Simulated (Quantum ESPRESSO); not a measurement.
SmCu:

```
Sm Cu
1.0
     3.52158    0.00000    0.00000
     0.00000    3.52158    0.00000
     0.00000    0.00000    3.52158
Sm Cu
1 1
Direct
  0.50000 0.50000 0.50000
  0.00000 0.00000 0.00000
```

The cell comes from a database or a generator and needn't be the stable form of this composition.

| Property | Result |
| --- | --- |
| Program | Quantum ESPRESSO 7.5 |
| Task | single point |
| Functional | PBE |
| Potentials or basis | SSSP 1.3 efficiency PBE |
| Cutoff | 748 eV |
| Density cutoff | 5987 eV |
| k mesh | 8 × 8 × 8 |
| Occupations | fermi-dirac, width 0.05 eV |
| Spin | collinear spin, ferromagnetic start |
| Starting moments | [5.0, 0.6] μB |

On this cell: pressure 3.0 GPa; largest force zero by symmetry; net moment 5.97 μB per cell; site moments Sm +5.59; Cu +0.07 μB; band gap on the k mesh none (metal or under the smearing width).

The same run follows on a disturbed copy (atoms moved at random, drawn with an rms of 0.05 Å):

```xyz
2
Lattice="3.5216 0.0000 0.0000 0.0000 3.5216 0.0000 0.0000 0.0000 3.5216" Properties=species:S:1:pos:R:3 pbc="T T T"
Sm    1.7190    1.7610    1.7286
Cu    0.0097    0.0576   -0.0196
```

What does the disturbed cell give?

The energy (extrapolated to zero smearing) moves by +4.6 meV/atom; pressure 3.1 GPa; largest force 0.236 eV/Å; net moment 5.97 μB per cell; site moments Sm +5.58; Cu +0.06 μB; band gap on the k mesh none (metal or under the smearing width).

Forces on the atoms (eV/Å):
```
Sm   0.156  0.173  0.038
Cu  -0.156 -0.173 -0.038
```

Stress tensor (GPa, compression positive):
```
3.10 0.08 0.02
0.08 3.09 0.02
0.02 0.02 3.13
```

Caveats: the magnetic or orbital state may not be the lowest; spin-orbit coupling is left out, which moves the levels of the heavy elements; without U or exact exchange the f levels are misplaced, which can close gaps and shift moments and volumes.

Of two timed runs behind this (PBE single point; inputs of 2 atoms), the shorter took 2.8 min of wall time and the longer 11 min, on one thread of Arm Neoverse V1. Launch command: `OMP_NUM_THREADS=1 pw.x -in pw.in > pw.out`. The hosts were shared with other jobs, which can slow a run.
